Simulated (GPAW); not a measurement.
Input of a GPAW 26.7.0 run:

File run.py:

```python
from ase import Atoms
from ase.eos import EquationOfState
from ase.io import Trajectory
from ase.units import GPa
from gpaw import GPAW, PW

atoms = Atoms(['Ga', 'P'],
              cell=[[0.0, 2.72525, 2.72525],
                    [2.72525, 0.0, 2.72525],
                    [2.72525, 2.72525, 0.0]],
              scaled_positions=[[0.0, 0.0, 0.0],
                                [0.75, 0.75, 0.75]],
              pbc=True)

traj = Trajectory('eos.traj', 'w')
volumes, energies = [], []
for x in [0.94, 0.96, 0.98, 1.0, 1.02, 1.04, 1.06]:
    a = atoms.copy()
    a.set_cell(atoms.cell * x**(1 / 3), scale_atoms=True)
    calc = GPAW(mode=PW(600),
                xc='MGGA_X_R2SCAN+MGGA_C_R2SCAN',
                kpts={'size': (8, 8, 8), 'gamma': True},
                occupations={'name': 'fermi-dirac', 'width': 0.05},
                nbands=11,
                convergence={'density': 1e-05, 'energy': 1e-05},
                maxiter=150,
                txt=f'eos-{x:.2f}.txt')
    a.calc = calc
    energies.append(a.get_potential_energy(force_consistent=True))
    volumes.append(a.get_volume())
    p = -a.get_stress()[:3].mean() / GPa
    calc.write(f'eos-{x:.2f}.gpw')
    traj.write(a)
    print(f'{x:.2f} {volumes[-1]:10.4f} A^3 {energies[-1]:14.6f} eV {p:9.3f} GPa', flush=True)

v0, e0, B = EquationOfState(volumes, energies, eos='birchmurnaghan').fit()
print(f'V0 = {v0:.4f} A^3, E0 = {e0:.6f} eV, B0 = {B / GPa:.2f} GPa')
```

Potentials or basis: GPAW PAW data sets (gpaw-data 1.2.1), pw.

The run is started by

```console
$ OMP_NUM_THREADS=1 python run.py
```

(1) Predict the bulk modulus.

(2) Estimate the equilibrium volume.

Answers

(1) 90 GPa (rough).

(2) 20.56 Å³/atom (rough: see the caveat).

Caveat: the data sets keep Ga 3d, Li 1s and Be 1s frozen, and some such compounds lay over 1.5 % in volume off other programs; the PAW data sets were made with another functional, which shifts forces and pressure a little.

Cost: the r2SCAN equation of state behind this (2 atoms in its input) took 4.4 min (wall time) on one thread of Arm Neoverse V2. The host was shared with other jobs.
